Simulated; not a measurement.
# ScF3: a point defect seen from the nuclei (Si on a Sc site), part 2 of 2

Aim: the field gradients at and around a point defect: Si on a Sc site in ScF3, cell charge +1. The cell is a supercell built from a refined structure from the COD. Planned: a single point, then a relaxation.

DFT, PBE, plane-wave PAW, default files, scalar-relativistic.

## 3. Ions relaxed

Input file input.yaml:

```yaml
crystal:
  lattice:
    - [7.8163, 0.0, 0.0]
    - [-3.90815, 6.7691143636, 0.0]
    - [0.0, 0.0, 8.02294]
  atoms:
    - { symbol: Si, position: [0.5, 0.0, 0.0] }
    - { symbol: Sc, position: [0.5, 0.5, 0.5] }
    - { symbol: Sc, position: [0.0, 0.5, 0.0] }
    - { symbol: Sc, position: [0.5, 0.0, 0.5] }
    - { symbol: Sc, position: [0.5, 0.5, 0.0] }
    - { symbol: Sc, position: [0.0, 0.5, 0.5] }
    - { symbol: F, position: [0.5012, 0.4988, 0.25] }
    - { symbol: F, position: [0.0024, 0.5012, 0.75] }
    - { symbol: F, position: [0.5012, 0.0024, 0.25] }
    - { symbol: F, position: [0.4988, 0.5012, 0.75] }
    - { symbol: F, position: [0.9976, 0.4988, 0.25] }
    - { symbol: F, position: [0.4988, 0.9976, 0.75] }
    - { symbol: F, position: [0.4259, 0.21295, 0.9988] }
    - { symbol: F, position: [0.21295, 0.4259, 0.4988] }
    - { symbol: F, position: [0.78705, 0.21295, 0.9988] }
    - { symbol: F, position: [0.5741, 0.78705, 0.4988] }
    - { symbol: F, position: [0.78705, 0.5741, 0.9988] }
    - { symbol: F, position: [0.21295, 0.78705, 0.4988] }
    - { symbol: F, position: [0.78705, 0.5741, 0.5012] }
    - { symbol: F, position: [0.5741, 0.78705, 0.0012] }
    - { symbol: F, position: [0.78705, 0.21295, 0.5012] }
    - { symbol: F, position: [0.21295, 0.4259, 0.0012] }
    - { symbol: F, position: [0.4259, 0.21295, 0.5012] }
    - { symbol: F, position: [0.21295, 0.78705, 0.0012] }
total_charge: 1
kpoints:
  mp_grid: { grid: [3, 3, 3] }
scf:
  occupations: { method: fermi_dirac, width: 0.01 }
hamiltonian:
  xc: pbe
  pseudopotentials: { kind: paw }
output:
  forces: true
  stress: true
  populations: true
  efg: { quadrupole_moments_barn: { Sc: -0.22 }, contact_densities: true }
  write_density: true
  write_potential: true
  elf: true
  volumetric_format: npy
relax:
  f_tol: 0.03
  max_steps: 40
```

On the command line:

```bash
dft run input.yaml --threads 1 --pin off --max-ram 3072MiB --backend cpu --events-out ev --progress --plain --runs-dir out
```

Standard output:

```text
Warning: output.stress: scf.convergence.dr2_threshold = 1e-7 eV (the SCF's general default) is looser than the 2.4e-9 eV advised for a printed stress (1e-10 eV for each atom of the cell: 24). What an SCF threshold leaves in a stress goes as its square root, and in the free energy as the threshold itself, and one threshold admits the most on a small cell: of the crystals measured, under no hybrid functional and no lock of the moments, on runs that ended without the residual-converged pass, on stresses that held no estimate of that error, the worst erred by over 100 MPa in a component at 1e-7 eV an atom and by under 5 at 1e-10. Every solve of this run answers to scf.convergence.dr2_threshold, and the tensor of one is reported: a single SCF on the reported geometry and on this run's grids (its basis.xc_grid and basis.ecutrho_ratio typed), with scf.convergence.dr2_threshold at 2.4e-9 eV or tighter, prints it and tightens no other solve. Else set scf.convergence.dr2_threshold to 2.4e-9 eV or tighter. The threshold is an SCF's pass mark: one that does not reach it within its budget of iterations ends unconverged, or closes short of it on a stop that the run arms, and scf.convergence.dr2_threshold's page says what that costs each kind of run
Warning: RAYON_NUM_THREADS=1 ignored (pool sized by the plan → 1); use --threads N
Engine: dft, aarch64-unknown-linux-gnu
Pseudopotentials: kind: paw
Pseudopotential: Si, paw, valence charge 4, recommended cutoff 420 eV (normal), Si.paw
Pseudopotential: Sc, paw, valence charge 11, recommended cutoff 420 eV (normal), Sc.paw
Pseudopotential: F, paw, valence charge 7, recommended cutoff 420 eV (normal), F.paw
Functional definition: PBE
  parameter kappa = 0.804
  parameter beta = 0.06672455060314922
  exchange = pbe_x(kappa = kappa, mu = beta*pi^2/3)
  correlation = pbe_c(beta = beta)
Crystal: 24 atoms, lattice volume = 424.489 Å³
Basis set: ecut = 420 eV, 8289 PW (Γ), exchange–correlation on 108×108×108 points (8 copies of the dense FFT grid, shifted against one another)
Bands: 116, of which v1, the nominal top of the filled ones, is band 92 counted from 1 (91 counted from 0)
Symmetry: 4 space group operations
Space group: C2/m (ITA 12), of the structure as read, at distance tolerance 7.5e-5 Å
k-points: 10 of 27
Non-local potential: Si, projectors of the file, l = 0: 2, l = 1: 2, l = 2: 2
Non-local potential: Sc, projectors of the file, l = 0: 3, l = 1: 2, l = 2: 3, l = 3: 1
Non-local potential: F, projectors of the file, l = 0: 2, l = 1: 2, l = 2: 1
PAW form: soft (Blöchl's): semilocal exchange-correlation on the pseudo side does not see the compensation charge
PAW one-centre angular grid: Si, 110 points (default); XC on 64 Gauss nodes
PAW one-centre angular grid: Sc, 590 points (default); XC on 64 Gauss nodes
PAW one-centre angular grid: F, 110 points (default); XC on 64 Gauss nodes
Initial density: superposition of atomic densities (neutral atoms scaled as one to the charged cell's electrons: chi_scale 0, normalization atom), corrected by the library's trained network
Initial wavefunctions: pseudopotential atomic-orbital guess
Functional: x = pbe(κ = 0.804, μ = 0.2195149727645171), c = pbe(β = 0.06672455060314922)
SCF iter   1: F=—  HF=-25905.992737 eV  |F-HF|=—  |Δ(HF+E_count)|=         —  Δρ=1.93e-2  dr2=2.68e0  ethr=1.77e-3  ⟨swp⟩=5.1  Hψ=4243  notcnv=0  defer=130
preconditioner: auto → Resta (q_TF=auto, 2.373 Å⁻¹)  ε∞=3.0  [insulator: Δε(μ)=4.167 eV  Ē_g=16.707 eV  σ=0.010 eV  W_gap=1.00  n_scr=84 (ndim 8)  ℏωp=23.8 eV  f_vac=0.333  D(μ)=0.00/eV (n_scr^D=0)  ε∞_Penn≈3.0  vacuum switching on, ρ_ref=2.0e-2 e/Å³]
SCF iter   2: F=—  HF=-25905.111694 eV  |F-HF|=—  |Δ(HF+E_count)|=   8.81e-1  Δρ=8.22e-3  dr2=4.09e-1  ethr=1.45e-3  ⟨swp⟩=2.3  Hψ=1925  notcnv=0  defer=177
SCF iter   3: F=—  HF=-25904.967687 eV  |F-HF|=—  |Δ(HF+E_count)|=   1.44e-1  Δρ=4.59e-3  dr2=7.53e-2  ethr=2.22e-4  ⟨swp⟩=3.3  Hψ=2003  notcnv=0  defer=167
SCF iter   4: F=—  HF=-25904.944895 eV  |F-HF|=—  |Δ(HF+E_count)|=   2.28e-2  Δρ=1.62e-3  dr2=7.26e-3  ethr=4.09e-5  ⟨swp⟩=3.2  Hψ=1650  notcnv=0  defer=167
SCF iter   5: F=—  HF=-25904.942803 eV  |F-HF|=—  |Δ(HF+E_count)|=   2.09e-3  Δρ=2.96e-4  dr2=2.99e-4  ethr=3.95e-6  ⟨swp⟩=2.1  Hψ=2260  notcnv=0  defer=166
SCF iter   6: F=—  HF=-25904.942837 eV  |F-HF|=—  |Δ(HF+E_count)|=   3.40e-5  Δρ=1.87e-4  dr2=8.15e-5  ethr=1.63e-7  ⟨swp⟩=2.0  Hψ=1739  notcnv=0  defer=166
SCF iter   7: F=-25904.942830 eV  HF=-25904.942830 eV  |F-HF|=5.70e-7  |Δ(HF+E_count)|=   7.16e-6  Δρ=3.48e-5  dr2=2.83e-6  ethr=1.22e-8  ⟨swp⟩=11.0  Hψ=10236  notcnv=0
SCF 1 converged in 7 iterations: F = -25904.942830 eV  dr2 = 2.83e-6
relax step   1: F+E_penalty+E_count = -25904.94283027 eV  Δ(F+E_penalty+E_count) = +0.000e0 eV  max|allowed force component| = 4.540e0 eV/Å  Δτ_max = 0.0000 Å  (7 SCF iters, dr2 threshold 2.25e-5 eV, accepted)
[... 11 lines left out ...]
relax step   2: F+E_penalty+E_count = -25907.57756608 eV  Δ(F+E_penalty+E_count) = -2.635e0 eV  max|allowed force component| = 2.933e0 eV/Å  Δτ_max = 0.1383 Å  (6 SCF iters, dr2 threshold 1.00e-4 eV, accepted)
[... 9 lines left out ...]
relax step   3: F+E_penalty+E_count = -25908.63057952 eV  Δ(F+E_penalty+E_count) = -1.053e0 eV  max|allowed force component| = 1.326e0 eV/Å  Δτ_max = 0.2000 Å  (6 SCF iters, dr2 threshold 1.00e-4 eV, accepted)
[... 8 lines left out ...]
relax step   4: F+E_penalty+E_count = -25908.96475690 eV  Δ(F+E_penalty+E_count) = -3.342e-1 eV  max|allowed force component| = 3.702e-1 eV/Å  Δτ_max = 0.1872 Å  (6 SCF iters, dr2 threshold 1.00e-4 eV, accepted)
[... 6 lines left out ...]
relax step   5: F+E_penalty+E_count = -25908.98027218 eV  Δ(F+E_penalty+E_count) = -1.552e-2 eV  max|allowed force component| = 1.175e-1 eV/Å  Δτ_max = 0.0412 Å  (4 SCF iters, dr2 threshold 1.07e-5 eV, accepted)
[... 6 lines left out ...]
relax step   6: F+E_penalty+E_count = -25908.98605207 eV  Δ(F+E_penalty+E_count) = -5.780e-3 eV  max|allowed force component| = 1.338e-2 eV/Å  Δτ_max = 0.0186 Å  (4 SCF iters, dr2 threshold 1.08e-6 eV, accepted)
[... 7 lines left out ...]
relax step   7: F+E_penalty+E_count = -25908.98605231 eV  Δ(F+E_penalty+E_count) = -2.366e-7 eV  max|allowed force component| = 1.321e-2 eV/Å  Δτ_max = 0.0000 Å  (4 SCF iters, accepted)
NSCF: frozen V_eff on 10 k-points
the band table was solved once a step of the walk had ended and its energy, with any forces and stress, was formed, with the checks that follow a solve (5325 applications of the Hamiltonian). They found nothing against the state; the energy, forces and stress were not computed again (output.eigenvalues in the input reference)
WARN: The output density's exchange-correlation potential varies sharply where the density is thin. Do not read a vacuum level from v_tot or v_xc, or from such a field of the output density. On a cell that repeats whose density bears no net charge and no dipole along the vacuum's axis use v_es (v_loc + v_h of the components); under efield.dipole_correction with no amplitude use v_es + v_field, which holds any external_charges[].barrier, or the levels of the report's work_function block, which leave it out; under a non-zero efield.amplitude the vacuum is tilted and has no level; on a cell that repeats and bears such a dipole with no correction it is tilted too, and efield.dipole_correction with no amplitude gives each side of its ramp a level where efield: is served; in a cell that repeats whose density bears a net charge (total_charge, or a fill off its count) it is curved and has none; of a slab under crystal.periodic whose density bears no net charge use v_es, which has a level on each side, short of where the two are joined; of another it falls or rises all the way out and has none; of a slab beside external_charges read slab_vacuum_level instead, which it has where they leave it neutral. The grid or the basis barely resolves most such structure, and the values can differ between equally converged runs; as a rule a tighter scf.convergence.dr2_threshold does not remove it. Where the density itself ripples (under the LDA too) a higher basis.ecutwfc lessens it. The files hold the spikes' plane waves up to the density's cutoff. Files: v_tot_of_output_density and the like, and their columns of v_z.tsv (output.write_potential); v_xc_of_output_density and the like, and their columns of v_comp_z.tsv (output.write_potential_components). Measured: with its Gaussian average of σ = 0.25 Å subtracted twice, the exchange-correlation potential is over 0.1 eV at 1342 of the grid points where the equally averaged density (valence and model cores) is under 1e-3 e/Å³, and 2.08 eV at the most among them, at an averaged density of 3.3e-4 e/Å³. The input density's (outcome.potential() and, of a run that writes arrays, v_tot and v_xc) is over 0.1 eV, so measured, at 1346 points of its own thin density, 2.07 eV at the most. See output.write_potential in the manual, Limitations
SCF converged after 4 iterations
Free energy (F): -25908.986052 eV
Harris-Foulkes:  -25908.986052 eV  (|F-HF|=4.47e-9)
Internal energy: -25908.986052 eV  (E = F + TS)
E sigma→0 (E₀):  -25908.986052 eV
Fermi energy:    1.546523 eV
--- Per-component energies (eV) ---
[... 15 lines left out ...]
--- Forces (eV/Å), atoms counted from 1 ---
  atom   1  Si     0.00000000     0.00000000     0.00000000
  atom   2  Sc     0.00000000     0.00000000     0.00000000
  atom   3  Sc     0.00000000     0.00000000     0.00000000
  atom   4  Sc     0.00000000     0.00000000     0.00000000
  atom   5  Sc     0.00000000     0.00000000     0.00000000
  atom   6  Sc     0.00000000     0.00000000     0.00000000
[... 18 lines left out ...]
  max |Σ_I F_I| component: 2.39e-18 eV/Å
--- Stress (GPa, compression-positive) ---
        0.047271       0.000000       0.000000
        0.000000      -2.629914       0.001882
        0.000000       0.001882      -0.648583
  P = ⅓ Tr σ = -1.0771 GPa (-10.771 kbar)
--- PAW observables at the nuclei: V_zz in 10²¹ V/m², potentials from the cell's mean, atoms counted from 1 ---
  atom   1  Si V_zz =    +0.504174   η = 0.6736   by run symmetry: allowed
            electrostatic potential = -1349.127980 V   contact ρ = 12798.085883 e/Å³
  atom   2  Sc V_zz =    -1.392683   η = 0.0772   by run symmetry: allowed   C_q = +7.4085 MHz
            electrostatic potential = -2361.130317 V   contact ρ = 48558.532458 e/Å³
  atom   3  Sc V_zz =    +8.162823   η = 0.3344   by run symmetry: allowed   C_q = -43.4228 MHz
            electrostatic potential = -2360.281170 V   contact ρ = 48557.575133 e/Å³
  atom   4  Sc V_zz =    +8.833312   η = 0.1510   by run symmetry: allowed   C_q = -46.9895 MHz
            electrostatic potential = -2360.487156 V   contact ρ = 48557.509692 e/Å³
  atom   5  Sc V_zz =    +8.162823   η = 0.3344   by run symmetry: allowed   C_q = -43.4228 MHz
            electrostatic potential = -2360.281170 V   contact ρ = 48557.575133 e/Å³
  atom   6  Sc V_zz =    -1.392683   η = 0.0772   by run symmetry: allowed   C_q = +7.4085 MHz
            electrostatic potential = -2361.130317 V   contact ρ = 48558.532458 e/Å³
  atom   7  F  V_zz =    +6.068465   η = 0.1906   by run symmetry: allowed
            electrostatic potential = -732.619475 V   contact ρ = 3126.887356 e/Å³
  atom   8  F  V_zz =    +6.068465   η = 0.1906   by run symmetry: allowed
            electrostatic potential = -732.619475 V   contact ρ = 3126.887356 e/Å³
  atom   9  F  V_zz =   +16.216498   η = 0.0108   by run symmetry: allowed
            electrostatic potential = -732.336286 V   contact ρ = 3126.352535 e/Å³
  atom  10  F  V_zz =    +6.068465   η = 0.1906   by run symmetry: allowed
            electrostatic potential = -732.619475 V   contact ρ = 3126.887356 e/Å³
  atom  11  F  V_zz =    +6.068465   η = 0.1906   by run symmetry: allowed
            electrostatic potential = -732.619475 V   contact ρ = 3126.887356 e/Å³
  atom  12  F  V_zz =   +16.216498   η = 0.0108   by run symmetry: allowed
            electrostatic potential = -732.336286 V   contact ρ = 3126.352535 e/Å³
  atom  13  F  V_zz =   +15.686083   η = 0.0638   by run symmetry: allowed
            electrostatic potential = -732.274670 V   contact ρ = 3126.519731 e/Å³
  atom  14  F  V_zz =    +5.663248   η = 0.0845   by run symmetry: allowed
            electrostatic potential = -732.961769 V   contact ρ = 3126.976545 e/Å³
  atom  15  F  V_zz =   +15.686083   η = 0.0638   by run symmetry: allowed
            electrostatic potential = -732.274670 V   contact ρ = 3126.519731 e/Å³
  atom  16  F  V_zz =    +5.659845   η = 0.1412   by run symmetry: allowed
            electrostatic potential = -732.767336 V   contact ρ = 3127.023015 e/Å³
  atom  17  F  V_zz =    +6.101402   η = 0.4350   by run symmetry: allowed
            electrostatic potential = -732.514111 V   contact ρ = 3127.036939 e/Å³
  atom  18  F  V_zz =    +5.659845   η = 0.1412   by run symmetry: allowed
            electrostatic potential = -732.767336 V   contact ρ = 3127.023015 e/Å³
  atom  19  F  V_zz =    +5.663248   η = 0.0845   by run symmetry: allowed
            electrostatic potential = -732.961769 V   contact ρ = 3126.976545 e/Å³
  atom  20  F  V_zz =   +15.686083   η = 0.0638   by run symmetry: allowed
            electrostatic potential = -732.274670 V   contact ρ = 3126.519731 e/Å³
  atom  21  F  V_zz =    +5.659845   η = 0.1412   by run symmetry: allowed
            electrostatic potential = -732.767336 V   contact ρ = 3127.023015 e/Å³
  atom  22  F  V_zz =    +6.101402   η = 0.4350   by run symmetry: allowed
            electrostatic potential = -732.514111 V   contact ρ = 3127.036939 e/Å³
  atom  23  F  V_zz =    +5.659845   η = 0.1412   by run symmetry: allowed
            electrostatic potential = -732.767336 V   contact ρ = 3127.023015 e/Å³
  atom  24  F  V_zz =   +15.686083   η = 0.0638   by run symmetry: allowed
            electrostatic potential = -732.274670 V   contact ρ = 3126.519731 e/Å³
--- Band table (eV; the first three rows and the last of 10) ---
[... 4 lines left out ...]
--- Relaxed structure (7 steps of the walk, 7 accepted, 0 SCFs on fresh bases) ---
  F+E_penalty+E_count = -25908.98605231 eV   max|allowed force component| = 1.321e-2 eV/Å
  atoms:
[... 24 lines left out ...]
--- Löwdin populations: 24 sites ---
  site symbol       q [e]
[... 24 lines left out ...]
  spilling = 0.003147 (of n_electrons = 184.000000)
```

It took 3.3 min on 1 thread of Arm Neoverse V2, shared host; peak memory 0.9 GiB.

The steps of the relaxation:

```csv
step,energy change (eV),largest force component (eV/Å)
1,0.0000,4.540
2,-2.6347,2.933
3,-3.6878,1.326
4,-4.0219,0.370
5,-4.0374,0.118
6,-4.0432,0.013
7,-4.0432,0.013
```

Atom 20 and its like (F) moved farthest, 0.275 Å; the mean move was 0.080 Å.

The run ends with gap on the mesh 5.87 eV, largest force 0.014 eV/Å, pressure -1.1 GPa.

Against step 2 (V_zz in 10²¹ V/m²):

```csv
site,atoms,"V_zz, PBE","V_zz, PBE relaxed","η, PBE","η, PBE relaxed"
Si,1,0.48,0.50,0.84,0.67
F9,"9, 12",19.90,16.22,0.01,0.01
F13,"13, 15, 20, …",19.30,15.69,0.08,0.06
F17,"17, 22",5.76,6.10,0.40,0.44
Sc3,"3, 5",3.28,8.16,0.30,0.33
Sc4,4,3.41,8.83,0.30,0.15
F7,"7, 8, 10, …",5.99,6.07,0.14,0.19
F16,"16, 18, 21, …",5.58,5.66,0.04,0.14
F14,"14, 19",5.50,5.66,0.11,0.08
Sc2,"2, 6",-0.58,-1.39,0.79,0.08
```

Like atoms gathered into sites:

```csv
site,atoms,distance from the defect (Å),V_zz (10²¹ V/m²),η,C_Q (MHz)
Si,1,0.00,0.50,0.67,–
F9,"9, 12",1.74,16.22,0.01,–
F13,"13, 15, 20, 24",1.74,15.69,0.06,–
F17,"17, 22",3.89,6.10,0.44,–
Sc3,"3, 5",3.91,8.16,0.33,-43.4 (⁴⁵Sc)
Sc4,4,4.01,8.83,0.15,-47.0 (⁴⁵Sc)
F7,"7, 8, 10, 11",4.37,6.07,0.19,–
F16,"16, 18, 21, 23",4.48,5.66,0.14,–
F14,"14, 19",5.57,5.66,0.08,–
Sc2,"2, 6",5.60,-1.39,0.08,7.41 (⁴⁵Sc)
```

Direction of the V_zz axis (Cartesian unit vector):

```csv
site,atom,x,y,z
Si,1,1.00,0.00,0.00
Sc2,2,1.00,-0.07,0.01
Sc3,3,0.18,0.98,0.00
Sc4,4,0.00,0.00,1.00
F7,7,0.00,0.00,1.00
F9,9,0.00,0.00,1.00
F13,13,-0.61,0.80,0.00
F14,14,1.00,0.00,0.00
F16,16,-0.50,0.86,0.00
F17,17,1.00,0.00,0.00
```

The sizes of the gradients above 0.15 moved by 12 % in the median, over a factor of two at the site that moves most (small gradients counted from 0.15; Sc4, 3.41 to 8.83).

## 4. Spectra that follow from step 3

⁴⁵Sc (I = 7/2, Q = -220.0 mb) at 35.2 T, Larmor frequency 364.6 MHz. Second-order quadrupolar shifts of the central transition; chemical shifts are not computed, so all sites share one zero.

```csv
site,count,C_Q (MHz),η,ν_Q (MHz),δ_QIS (ppm)
Sc3,2,-43.4,0.33,3.10,-37.5
Sc4,1,-47.0,0.15,3.36,-42.7
Sc2,2,7.41,0.08,0.529,-1.1
```

⁴⁵Sc central transition, static powder:

kHz, intensity and a bar:
```
    -63.6          0 
    -57.7          6 ##
    -51.9          9 ###
    -46.0         12 ###
    -40.1         12 ####
    -34.2         12 ####
    -28.4         14 ####
    -22.5         11 ###
    -16.6         10 ###
    -10.7          9 ###
     -4.8         25 ########
      1.0        100 ##############################
      6.9          8 ##
     12.8         10 ###
     18.7         14 ####
     24.6         11 ###
     30.4          6 ##
     36.3          0
```

## 5. Outcome

This closing draws on all 2 parts.

| quantity | value |
| --- | --- |
| state (step 3) | gap on the mesh 5.87 eV, largest force 0.014 eV/Å, pressure -1.1 GPa |
| V_zz by site, step 3 (10²¹ V/m²) | Si 0.50, F9 16.22, F13 15.69, F17 6.10, Sc3 8.16, Sc4 8.83, F7 6.07, F16 5.66, … |
| largest C_Q in size, step 3 | 47.0 MHz, ⁴⁵Sc at Sc4 |
| step 3 (ions relaxed) against step 2 | 12 % in the median, over a factor of two at the site that moves most (small gradients counted from 0.15; Sc4, 3.41 to 8.83) |

In words: Site F9 (1 Si at 1.74 Å, 1 Sc at 2.27 Å, angle 180°) carries the largest gradient. The runs allow no spin. The relaxation kept the symmetry C2/m, so a distorted place of lower energy may have been missed. Moves of at most 0.28 Å on relaxation changed gradients by over a factor of two at the worst site (12 % in the median) (gradients over 0.15 counted), so at some sites the starting positions were a poor guide. At 35.2 T the ⁴⁵Sc line of the largest coupling listed spans about 35 kHz under magic-angle spinning and 91 kHz static, from the quadrupolar part alone (no shift anisotropy). The defect repeats with the cell of 24 atoms, so it feels its images: sites between two images don't show the values beside a lone defect, and zeros or small values of η there can come from the images' arrangement. F and Sc carry a gradient in the pure host already, so the values there aren't the defect's effect alone. The relaxation keeps the site symmetry 2/m of the start, so the impurity can't leave its site; a start off the site could end lower. A uniform background compensates the cell's charge.

These are semilocal Kohn-Sham gaps, which aren't the measured quantity. Such gaps usually fall short of the measured ones.
